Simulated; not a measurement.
Elastic constants of YC₂ at 10 GPa (stress–strain coefficients): input and output

Theory: DFT PBEsol, scalar-relativistic, plane waves, PAW.

Launched with:
```bash
dft run input.yaml --threads 1 --pin off --max-ram 3072MiB --backend cpu --events-out ev --progress --plain --runs-dir out
```

Input (bare energies are in eV):
```yaml
crystal:
  lattice:
    - [-1.7611911011, 1.7611911011, 3.0298722958]
    - [1.7611911011, -1.7611911011, 3.0298722958]
    - [1.7611911011, 1.7611911011, -3.0298722958]
  atoms:
    - { symbol: "Y", position: [0.0, 0.0, 0.0] }
    - { symbol: C, position: [0.3930615463, 0.3930615463, 0.0] }
    - { symbol: C, position: [0.6069384537, 0.6069384537, 0.0] }
basis:
  ecutwfc: 420
kpoints:
  mp_grid: { grid: [16, 16, 16] }
hamiltonian:
  xc: pbesol
scf:
  occupations: { method: fermi_dirac, width: 0.15 }
output:
  forces: true
  stress: true
  eigenvalues: true
elastic:
  mode: relaxed_ion
  amplitude: 0.005
  stencil: two_point
```

From the output:
```
--- Elastic constants: 4 strain directions × 2 members + reference (group order 16) ---
  dense FFT box of the reference and of every strained cell: 27×27×27
  strains applied: 11, 33, 23, 12; error gains: componentwise 1.00 (the most a stress slope's error grows in a printed constant), spectral 1.41 (1 for all six strains in a standard setting)
  reference relaxed by the batch: 3 steps; max|allowed force component| 2.39e-4 eV/Å at the deck's positions, 9.71e-8 at the last accepted step, 1.62e-7 by the solve of record
  largest displacement 1.9e-6 Å; the constants are those of the deck's cell at these positions:
  atoms:
    - { symbol: Y, position: [1.7820384702946388e-35, -6.100765879268973e-36, 1.4808331312799987e-35] }
    - { symbol: C, position: [0.39306186719034025, 0.39306186719034025, -1.1504934327636913e-34] }
    - { symbol: C, position: [0.6069381328096598, 0.6069381328096598, 1.0024101196356913e-34] }
  C = ∂σ_k/∂η_j (tension-positive GPa; Voigt order 11 22 33 23 13 12):
       249.927    143.243     31.824      0.000     -0.000      0.000
       143.243    249.927     31.824      0.000     -0.000      0.000
        31.837     31.837    615.352     -0.000     -0.000     -0.000
        -0.000      0.000      0.000      3.191     -0.000      0.000
        -0.000     -0.000     -0.000     -0.000      3.191     -0.000
         0.000     -0.000     -0.000      0.000     -0.000    133.821
  reference stress σ⁰ (GPa):     -9.998     -9.998     -9.999      0.000     -0.000     -0.000
  C* (energy form; C + prestress term) asymmetry max|C*_kj − C*_jk| = 1.285e-2 GPa — a small one proves nothing (zero by symmetry where the batch's group is 432, −43m or m−3m); a large one is finite-difference/SCF noise where every solve ...
  moduli (Voigt/Reuss/Hill, GPa): K = 169.89/160.31/165.10   G = 88.59/7.61/48.10   E = 131.53   ν = 0.367
  mechanically stable: yes (min eigenvalue of sym C = 3.19 GPa)
  strain η (Voigt 11):  stress-route row diagonal C_11 = 249.93 GPa, energy-path curvature d²(F+E_count+ΔE)/dδ²/Ω₀ = 249.94 GPa
         δ    σ_11 (GPa) F (eV) n_scf n_hpsi n_pw
    -5.000e-3     -11.2624       -4289.0431484       4  120679    749   relax 2 steps, max|allowed force component| 5.56e-6 eV/Å
     5.000e-3      -8.7631       -4289.0666198       4  121185    760   relax 2 steps, max|allowed force component| 5.74e-6 eV/Å
  strain η (Voigt 33):  stress-route row diagonal C_33 = 615.35 GPa, energy-path curvature d²(F+E_count+ΔE)/dδ²/Ω₀ = 615.23 GPa
         δ    σ_33 (GPa) F (eV) n_scf n_hpsi n_pw
    -5.000e-3     -13.1679       -4289.0420533       4   68967    749   relax 5 steps, max|allowed force component| 7.84e-8 eV/Å
     5.000e-3      -7.0143       -4289.0655775       4   68736    764   relax 4 steps, max|allowed force component| 9.34e-8 eV/Å
  strain η (Voigt 23):  stress-route row diagonal C_44 = 3.19 GPa, energy-path curvature d²(F+E_count+ΔE)/dδ²/Ω₀ = 8.18 GPa
         δ    σ_23 (GPa) F (eV) n_scf n_hpsi n_pw
    -5.000e-3      -0.0160       -4289.0555948       4  218420    749   relax 3 steps, max|allowed force component| 1.20e-5 eV/Å
     5.000e-3       0.0160       -4289.0555948       5  224552    749   relax 3 steps, max|allowed force component| 7.44e-7 eV/Å
  strain η (Voigt 12):  stress-route row diagonal C_66 = 133.82 GPa, energy-path curvature d²(F+E_count+ΔE)/dδ²/Ω₀ = 138.81 GPa
         δ    σ_12 (GPa) F (eV) n_scf n_hpsi n_pw
    -5.000e-3      -0.6691       -4289.0552083       5  125407    749   relax 1 steps, max|allowed force component| 4.46e-5 eV/Å
     5.000e-3       0.6691       -4289.0552083       5  125511    749   relax 1 steps, max|allowed force component| 4.46e-5 eV/Å
```

Time: 8.2 min on 1 thread of Arm Neoverse V2 (shared host), peak memory 0.84 GiB.

In a metal, frequencies and elastic constants depend on the k mesh and the smearing, soft modes and shear constants most. Other phases may be more stable at this pressure.

The least eigenvalue is 3.2 GPa; in a metal on this mesh the verdict on stability isn't firm within about 20 GPa or a tenth of the bulk modulus.